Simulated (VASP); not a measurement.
The system is ScF3.

```
Sc F
1.0
     4.01245    0.00000    0.00000
     0.00000    4.01245    0.00000
     0.00000    0.00000    4.01245
Sc F
1 3
Direct
  0.00000 0.00000 0.00000
  0.00000 0.00000 0.50000
  0.00000 0.50000 0.00000
  0.50000 0.00000 0.00000
```

```yaml
Program: VASP 6.6.1
Task: single point
Functional: PBEsol
Potentials_or_basis: VASP PAW PBE potentials, release 64 (Sc_sv, F)
Cutoff: 520 eV
k_mesh: 7 × 7 × 7
Occupations: fermi-dirac, width 0.05 eV
Spin: no spin polarisation
```

On this cell: pressure 1.0 GPa; largest force zero by symmetry; band gap on the k mesh 6.30 eV, indirect (least direct gap 6.79 eV).

The same run follows on a disturbed copy (atoms moved at random, drawn with an rms of 0.05 Å):

```
Sc F
1.0
     4.01245    0.00000    0.00000
     0.00000    4.01245    0.00000
     0.00000    0.00000    4.01245
Sc F
1 3
Direct
  0.99737 0.99597 0.00862
  0.00060 0.00148 0.51843
  0.01268 0.51267 0.00044
  0.49794 0.00562 0.99442
```

Q: What does the disturbed cell give?

A: The energy moves by +11.2 meV/atom; pressure 1.4 GPa; largest force 0.760 eV/Å; band gap on the k mesh 6.32 eV, indirect (least direct gap 6.82 eV).

Forces in eV/Å, atoms in the order of the input:
```
Sc   0.028  0.631  0.346
F   -0.038  0.066 -0.639
F   -0.085 -0.744  0.132
F    0.095  0.047  0.161
```

Stress tensor (GPa, compression positive):
```
 1.03 -0.06  0.00
-0.06  1.92 -0.03
 0.00 -0.03  1.39
```

Caveats: the PAW data sets were made with another functional, which shifts forces and pressure a little; an odd mesh through Γ misses points on the zone boundary, where band edges often lie.

Of two timed runs behind this (PBEsol single point; inputs of 4 atoms), the shorter took 32 s of wall time and the longer 4.4 min, on one MPI rank of AMD EPYC 7R43 (Zen 3). Launch command: `mpirun -np 1 vasp_std > vasp.out`. The hosts were shared, so the times are rough.
